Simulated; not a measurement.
CrN, 2 atoms in the cell. The typed cell holds 2 atoms: a = 3.111 Å, b = 3.111 Å, c = 3.111 Å, α = 60.00°, β = 60.00°, γ = 60.00°. The cell comes from a database or a generator and needn't be the stable form of this composition. The cell isn't the ideal one: atoms moved at random, drawn with an rms of 0.05 Å.

```yaml
Program: an electronic-structure code
Task: single point
Functional: PBEsol
Potentials_or_basis: built-in PAW
Cutoff: "420 eV (not typed: the program's choice for these potentials)"
k_mesh: 10 × 10 × 10
Occupations: fermi-dirac, width 0.05 eV
Spin: collinear spin, ferromagnetic start
Starting_moments: "[3.0, 0.0] μB"
```

Potentials or basis: built-in PAW.

Launch:

```console
$ dft run input.yaml --threads 2 --pin off --max-ram 5632MiB --backend cpu --events-out ev --progress --plain --runs-dir out
```

Hardware: 2 threads of Arm Neoverse V2, with other jobs on the host.

Q: Estimate the wall time of this run.

A: It took 20 s on 2 threads of Arm Neoverse V2, on a shared host, peak memory 0.61 GiB. Counts: scf iterations 11, plane waves 411, k points 504, bands 15.
